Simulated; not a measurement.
All cells below were computed with PBE (plane-wave PAW, no spin polarisation, atoms fixed as given).

**Question.** Which of them gave these results: gap on the mesh 2.61 eV, pressure 2.0 GPa, largest force 0.00 eV/Å, largest positive Bader charge +1.10 e?
A.
CsPbBr3 (420 eV, 5×5×5 mesh on the cell that ran, as a rule the primitive one, fermi-dirac 0.1 eV)
```
Br Pb Cs
1.0
     5.82546    0.00000    0.00000
     0.00000    5.82546    0.00000
     0.00000    0.00000    5.82546
Br Pb Cs
3 1 1
Cartesian
  0.0000 2.9127 2.9127
  2.9127 0.0000 2.9127
  2.9127 2.9127 0.0000
  2.9127 2.9127 2.9127
  0.0000 0.0000 0.0000
```
B.
KCl (420 eV, 7×7×2 mesh on the cell that ran, as a rule the primitive one, fermi-dirac 0.1 eV)
```cif
data_structure
_symmetry_space_group_name_H-M 'P3_1'
_symmetry_Int_Tables_number 144
_cell_length_a 4.5122
_cell_length_b 4.5122
_cell_length_c 12.3994
_cell_angle_alpha 90.000
_cell_angle_beta 90.000
_cell_angle_gamma 120.000
_cell_volume 218.63
loop_
_atom_site_label
_atom_site_type_symbol
_atom_site_symmetry_multiplicity
_atom_site_Wyckoff_symbol
_atom_site_fract_x
_atom_site_fract_y
_atom_site_fract_z
_atom_site_occupancy
K1 K 3 a 0.00143 0.99976 0.43596 1
Cl1 Cl 3 a 0.66982 0.33569 0.60215 1
```
C.
BaTiO3 (420 eV, 7×7×7 mesh on the cell that ran, as a rule the primitive one, fermi-dirac 0.1 eV)
```cif
data_structure
_symmetry_space_group_name_H-M 'Pm-3m'
_symmetry_Int_Tables_number 221
_cell_length_a 3.9687
_cell_length_b 3.9687
_cell_length_c 3.9687
_cell_angle_alpha 90.000
_cell_angle_beta 90.000
_cell_angle_gamma 90.000
_cell_volume 62.51
loop_
_atom_site_label
_atom_site_type_symbol
_atom_site_symmetry_multiplicity
_atom_site_Wyckoff_symbol
_atom_site_fract_x
_atom_site_fract_y
_atom_site_fract_z
_atom_site_occupancy
Ba1 Ba 1 a 0.00000 0.00000 0.00000 1
Ti1 Ti 1 b 0.50000 0.50000 0.50000 1
O1 O 3 c 0.00000 0.50000 0.50000 1
```

**Answer.** A. The others gave BaTiO3: gap 1.93 eV, 6.7 GPa; KCl: gap 4.47 eV, -1.4 GPa.

Origins: BaTiO3, a known structure type with other elements, at an estimated volume; CsPbBr3, a database entry at a rescaled volume; KCl, a known structure type with other elements, at an estimated volume. Caveats for one or more cells: no spin-orbit coupling, which can shift this gap by tenths of an eV; the mesh misses a band edge that the path finds; an odd or shifted mesh can miss the band edges, so this level's true gap may be smaller.

Time and hardware: 3 timed runs behind this (inputs of 5 to 6 atoms) needed 30 to 37 s of wall time each, on one thread (processor not recorded). The program was a development build.
